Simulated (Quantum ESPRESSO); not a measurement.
The system is ZnS (Wurtzite-4H).

```
Zn S
1.0
     3.82270    0.00000    0.00000
    -1.91135    3.31056    0.00000
     0.00000    0.00000   12.52000
Zn S
4 4
Direct
  0.66667 0.33333 0.75000
  0.33333 0.66667 0.25000
  0.00000 0.00000 0.50000
  0.00000 0.00000 0.00000
  0.66667 0.33333 0.93750
  0.33333 0.66667 0.43750
  0.00000 0.00000 0.68750
  0.00000 0.00000 0.18750
```

Base run:

```yaml
Program: Quantum ESPRESSO 7.5
Functional: PBE
Potentials_or_basis: SSSP 1.3 efficiency PBE
Cutoff: 748 eV
Density_cutoff: 5987 eV
k_mesh: 8 × 8 × 3
Occupations: fermi-dirac, width 0.05 eV
Spin: no spin polarisation
```

Its results: band gap on the k mesh 2.12 eV, direct; largest force 0.043 eV/Å.

Q: The run is repeated on the same cell with these changes: functional from PBE to LDA; potentials or basis from SSSP 1.3 efficiency PBE to PseudoDojo 0.4.1 SR LDA standard; cutoff from 748 eV to 980 eV; density cutoff from 5987 eV to 3918 eV. What comes out?

A: Band gap on the k mesh 1.87 eV, direct; largest force 0.039 eV/Å.

Not every run made on this cell is shown here.

Wall times with 8 atoms in the input: PBE band structure, 6.9 min on 2 MPI ranks; LDA band structure, 12 min on one thread. They ran on Arm Neoverse V2. This isn't a like-for-like benchmark. The hosts were shared with other jobs, which can slow a run.
